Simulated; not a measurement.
Density of states of LiCrS2 (P-3m1, a = 3.503 Å, b = 3.503 Å, c = 5.977 Å, α = 90.00°, β = 90.00°, γ = 120.00°), in states per eV and primitive cell, averaged over bins of 0.3 eV. Computed with DFT PBE, scalar-relativistic, plane waves, PAW.

Cutoff 420 eV; k points 9×9×6 on the computed 4-atom cell (Γ-centred); Gaussian smearing, width 0.02 eV; collinear spin from starting moments 0 2.96 0 0 μB.

The cell is relaxed at this level. The states (both spins) are summed by tetrahedra on a 14×14×9 mesh at the self-consistent density. Energies are bin centres; the table starts no lower than −8 eV and ends at 6 eV, or lower where the solved bands end.

The gap is 0.75 eV at this level, with the zero inside it.

| E − E_F (eV) | total | Cr 3d up | S 3p up | Cr 3d down | S 3p down | Li 2s up | Li 2s down | Cr 4s up |
| --- | --- | --- | --- | --- | --- | --- | --- | --- |
| -6.10 | 0.36 | 0.06 | 0.25 | 0.00 | 0.00 | 0.00 | 0.00 | 0.04 |
| -5.80 | 0.99 | 0.13 | 0.51 | 0.03 | 0.20 | 0.02 | 0.00 | 0.06 |
| -5.50 | 1.83 | 0.19 | 0.77 | 0.07 | 0.56 | 0.03 | 0.02 | 0.08 |
| -5.20 | 2.84 | 0.29 | 1.26 | 0.10 | 0.87 | 0.06 | 0.04 | 0.04 |
| -4.90 | 3.70 | 0.26 | 1.28 | 0.17 | 1.66 | 0.03 | 0.08 | 0.04 |
| -4.60 | 2.33 | 0.23 | 0.61 | 0.12 | 1.16 | 0.01 | 0.03 | 0.02 |
| -4.30 | 1.85 | 0.32 | 0.74 | 0.08 | 0.57 | 0.02 | 0.01 | 0.01 |
| -4.00 | 2.71 | 0.55 | 1.01 | 0.15 | 0.84 | 0.02 | 0.03 | 0.02 |
| -3.70 | 4.68 | 1.37 | 1.96 | 0.17 | 1.01 | 0.03 | 0.02 | 0.01 |
| -3.40 | 3.16 | 0.34 | 0.82 | 0.32 | 1.52 | 0.01 | 0.02 | 0.01 |
| -3.10 | 4.23 | 0.35 | 0.89 | 0.78 | 2.08 | 0.01 | 0.01 | 0.01 |
| -2.80 | 3.06 | 0.38 | 1.06 | 0.26 | 1.23 | 0.01 | 0.01 | 0.01 |
| -2.50 | 3.04 | 0.40 | 0.96 | 0.18 | 1.38 | 0.01 | 0.01 | 0.00 |
| -2.20 | 2.27 | 0.29 | 0.62 | 0.12 | 1.15 | 0.01 | 0.01 | 0.00 |
| -1.90 | 1.59 | 0.39 | 0.30 | 0.08 | 0.76 | 0.01 | 0.01 | 0.00 |
| -1.60 | 2.93 | 1.76 | 0.48 | 0.05 | 0.52 | 0.01 | 0.00 | 0.03 |
| -1.30 | 1.67 | 0.85 | 0.32 | 0.03 | 0.42 | 0.00 | 0.00 | 0.01 |
| -1.00 | 3.45 | 2.67 | 0.53 | 0.00 | 0.15 | 0.02 | 0.00 | 0.04 |
| -0.70 | 2.80 | 1.55 | 1.16 | 0.00 | 0.00 | 0.02 | 0.00 | 0.01 |
| -0.40 | 0.50 | 0.27 | 0.22 | 0.00 | 0.00 | 0.00 | 0.00 | 0.00 |
| -0.10 | 0.00 | 0.00 | 0.00 | 0.00 | 0.00 | 0.00 | 0.00 | 0.00 |
| 0.20 | 0.00 | 0.00 | 0.00 | 0.00 | 0.00 | 0.00 | 0.00 | 0.00 |
| 0.50 | 0.29 | 0.00 | 0.00 | 0.24 | 0.02 | 0.00 | 0.00 | 0.00 |
| 0.80 | 1.75 | 0.46 | 0.24 | 0.78 | 0.07 | 0.02 | 0.01 | 0.00 |
| 1.10 | 3.60 | 0.93 | 0.62 | 1.60 | 0.12 | 0.03 | 0.01 | 0.00 |
| 1.40 | 2.83 | 0.98 | 0.80 | 0.74 | 0.07 | 0.02 | 0.01 | 0.01 |
| 1.70 | 4.54 | 1.00 | 0.89 | 2.09 | 0.23 | 0.01 | 0.03 | 0.01 |
| 2.00 | 3.65 | 0.02 | 0.02 | 3.09 | 0.31 | 0.00 | 0.03 | 0.00 |
| 2.30 | 1.99 | 0.00 | 0.00 | 1.43 | 0.36 | 0.00 | 0.02 | 0.00 |
| 2.60 | 2.39 | 0.00 | 0.00 | 1.56 | 0.61 | 0.00 | 0.02 | 0.00 |
| 2.90 | 1.99 | 0.00 | 0.00 | 1.24 | 0.52 | 0.00 | 0.02 | 0.00 |
| 3.20 | 0.30 | 0.00 | 0.00 | 0.19 | 0.07 | 0.00 | 0.00 | 0.00 |
| 3.50 | 0.00 | 0.00 | 0.00 | 0.00 | 0.00 | 0.00 | 0.00 | 0.00 |
| 3.80 | 0.00 | 0.00 | 0.00 | 0.00 | 0.00 | 0.00 | 0.00 | 0.00 |
| 4.10 | 0.17 | 0.00 | 0.01 | 0.00 | 0.00 | 0.02 | 0.00 | 0.05 |
| 4.40 | 0.41 | 0.00 | 0.02 | 0.00 | 0.01 | 0.05 | 0.02 | 0.07 |
| 4.70 | 0.75 | 0.01 | 0.03 | 0.01 | 0.01 | 0.08 | 0.05 | 0.08 |
| 5.00 | 1.21 | 0.01 | 0.04 | 0.01 | 0.02 | 0.15 | 0.07 | 0.10 |
| 5.30 | 2.02 | 0.01 | 0.07 | 0.03 | 0.04 | 0.30 | 0.15 | 0.17 |
| 5.60 | 2.23 | 0.01 | 0.06 | 0.04 | 0.06 | 0.18 | 0.24 | 0.10 |

The columns after the total are the main Löwdin projections on the occupied valence shells of the potentials; 3 others are left out. The rest of the total lies in those, in shells that are empty in the free atom, which aren't projected, and between the atoms.

The cell holds one magnetic atom, so it can only be ferromagnetic; an antiferromagnetic order may lie lower.

Only this magnetic start was tried.

Cost: 1 run of about 1.1 core-minutes, on Arm Neoverse V1 (shared hosts).